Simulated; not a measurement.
# Li₃InBr₆ — coordination and Li-7 quadrupole coupling

Cell: a computed structure from the Materials Project (it need not be an observed phase), atoms as given.

```
Li In Br
1.0
     3.37683   -5.83783    0.00000
     3.37683    5.83783    0.00000
    -2.35990    0.00000   12.80673
Li In Br
6 2 12
Direct
  0.81910 0.65907 0.99973
  0.40652 0.59348 0.75000
  0.34093 0.18090 0.50027
  0.65907 0.81910 0.49973
  0.59348 0.40652 0.25000
  0.18090 0.34093 0.00027
  0.50000 0.00000 0.00000
  0.00000 0.50000 0.50000
  0.13540 0.62965 0.88121
  0.77921 0.94942 0.87975
  0.45722 0.28945 0.87899
  0.71055 0.54278 0.62101
  0.05058 0.22079 0.62025
  0.37035 0.86460 0.61879
  0.62965 0.13540 0.38121
  0.28945 0.45722 0.37899
  0.94942 0.77921 0.37975
  0.54278 0.71055 0.12101
  0.22079 0.05058 0.12025
  0.86460 0.37035 0.11879
```

Atom numbers follow the list; atoms alike are taken as one site, whose name carries the number of the first.

All values are calculated (DFT, LDA, plane waves and PAW, scalar-relativistic, 420 eV cutoff, Γ-centred 5×5×3 k-points, Fermi–Dirac smearing 0.02 eV), not measured.

Q(Li-7) = -40.10 mb.

Problem. Order the Li environments from the weakest to the strongest quadrupole coupling.
A. Li1: 6 Br at 2.68–2.85 Å
B. Li2: 6 Br at 2.69–2.89 Å

Solution. A (0.017 MHz, η = 0.72), B (0.033 MHz, η = 0.40).

Timing: the run behind this (20 atoms in its input) took 90 s of wall time on one thread of Arm Neoverse V2. The command was `dft run input.yaml --threads 1 --pin off --max-ram 2560MiB --backend cpu --events-out ev --progress --plain --runs-dir out`. The host was shared, and the program was a development build.
